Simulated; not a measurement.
The system is LaNi2Ge2.

```xyz
5
Lattice="-2.0922 2.0922 4.9408 2.0922 -2.0922 4.9408 2.0922 2.0922 -4.9408" Properties=species:S:1:pos:R:3 pbc="T T T"
La    0.0000    0.0000    0.0000
Ge    0.0000    0.0000    3.5909
Ge    0.0000    0.0000    6.2907
Ni    0.0000    2.0922    2.4704
Ni    2.0922    0.0000    2.4704
```

The cell is a database's computed one.

```yaml
Program: an electronic-structure code
Task: single point
Functional: PBE
Potentials_or_basis: built-in PAW
Cutoff: "420 eV (not typed: the program's choice for these potentials)"
k_mesh: 9 × 9 × 9
Occupations: fermi-dirac, width 0.05 eV
Spin: collinear spin, ferromagnetic start
Starting_moments: "[0.0, 0.0, 0.0, 1.0, 1.0] μB"
```

On this cell: pressure 2.6 GPa; largest force 0.243 eV/Å; net moment 0.00 μB per cell; band gap on the k mesh none (metal or under the smearing width).

The same run follows on a disturbed copy (atoms moved at random, drawn with an rms of 0.05 Å):

```xyz
5
Lattice="-2.0922 2.0922 4.9408 2.0922 -2.0922 4.9408 2.0922 2.0922 -4.9408" Properties=species:S:1:pos:R:3 pbc="T T T"
La   -0.0173    0.0226    0.0306
Ge   -0.0566    0.0249    3.6108
Ge    0.0048   -0.0143    6.2272
Ni    0.0146    2.0369    2.5191
Ni    2.0461   -0.0245    2.4321
```

Question: What changes?

Answer: The energy (extrapolated to zero smearing) moves by +8.7 meV/atom; pressure 2.2 GPa; largest force 0.712 eV/Å; net moment 0.00 μB per cell; band gap on the k mesh none (metal or under the smearing width).

Forces in eV/Å, atoms in the order of the input:
```
La  -0.027 -0.168 -0.212
Ge   0.152 -0.604  0.065
Ge  -0.034  0.058  0.369
Ni   0.014  0.607 -0.373
Ni  -0.105  0.107  0.151
```

Stress tensor (GPa, compression positive):
```
 1.39  0.03 -0.18
 0.03  3.11 -0.71
-0.18 -0.71  2.10
```

Caveats: the starting moments weren't kept.

Of two timed runs behind this (PBE single point; inputs of 5 atoms), the shorter took 37 s of wall time and the longer 5.4 min, on 2 threads of Arm Neoverse V2. Launch command: `dft run input.yaml --threads 2 --pin off --max-ram 5120MiB --backend cpu --events-out ev --progress --plain --runs-dir out`. The hosts were shared, and the program was a development build.
